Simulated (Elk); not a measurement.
**Momentum density of Sb (R-3m)**

```
CELL_PARAMETERS angstrom
2.15420 1.24373 3.75800
-2.15420 1.24373 3.75800
0.00000 -2.48746 3.75800
ATOMIC_POSITIONS crystal
Sb 0.23349 0.23349 0.23349
Sb 0.76651 0.76651 0.76651
```

The conventional cell has a = 4.308 Å, b = 4.308 Å, c = 11.274 Å, α = 90.00°, β = 90.00°, γ = 120.00°. Around Sb (atom 1) lie 3 Sb at 2.91 Å.

Unless marked otherwise, the numbers come from LDA, all-electron APW+lo in Elk 11.2.3 with local patches, scalar-relativistic. k mesh 8×8×8, Fermi-Dirac smearing of 0.027 eV, RKmax 7.5. Cell and positions are as listed in the database, not relaxed.

The momentum density of the 30 electrons in bands (cores left out) is summed up to 8 bohr⁻¹ and integrated over planes: J(p) = ∬ ρ(p) d²p⊥, in electrons a cell per bohr⁻¹, impulse approximation, no correlation correction.

What are the directional profiles (Cartesian directions)?

| p (bohr⁻¹) | J[x] | J[y] | J[z] |
| --- | --- | --- | --- |
| 0.00 | 10.836 | 10.730 | 10.694 |
| 0.25 | 10.201 | 10.219 | 10.274 |
| 0.50 | 8.515 | 8.666 | 8.599 |
| 0.75 | 6.119 | 5.992 | 5.924 |
| 1.00 | 4.035 | 4.062 | 4.119 |
| 1.25 | 3.625 | 3.625 | 3.637 |
| 1.50 | 3.347 | 3.340 | 3.339 |
| 1.75 | 2.988 | 2.998 | 3.003 |
| 2.00 | 2.611 | 2.608 | 2.613 |
| 2.25 | 2.213 | 2.201 | 2.199 |
| 2.50 | 1.791 | 1.806 | 1.809 |
| 2.75 | 1.447 | 1.446 | 1.446 |
| 3.00 | 1.148 | 1.138 | 1.139 |
| 3.25 | 0.876 | 0.882 | 0.882 |
| 3.50 | 0.667 | 0.669 | 0.669 |
| 3.75 | 0.499 | 0.495 | 0.495 |
| 4.00 | 0.360 | 0.361 | 0.360 |

How many electrons have |p| along the first direction under 4 bohr⁻¹?

Twice the area under J[x] is 27.84 (the cutoff trims the planes, and the coarse grid in p adds an error of a per cent or so) of 30; the rest lies at higher momentum, in the tails that orthogonality to the cores and any tightly bound shells give, or beyond the cutoff.

Limits of these numbers: this read-out of Elk was held against a second program or published values on a few crystals only; momentum cutoff trims the tails of tight shells; anisotropy of a metal carries mesh noise.

The Elk run behind this (2 atoms in its input, one SCF iteration) took 4 min of wall time on one thread of Arm Neoverse N1. Command: `OMP_NUM_THREADS=1 elk`. The host was shared with other jobs, which can slow a run.
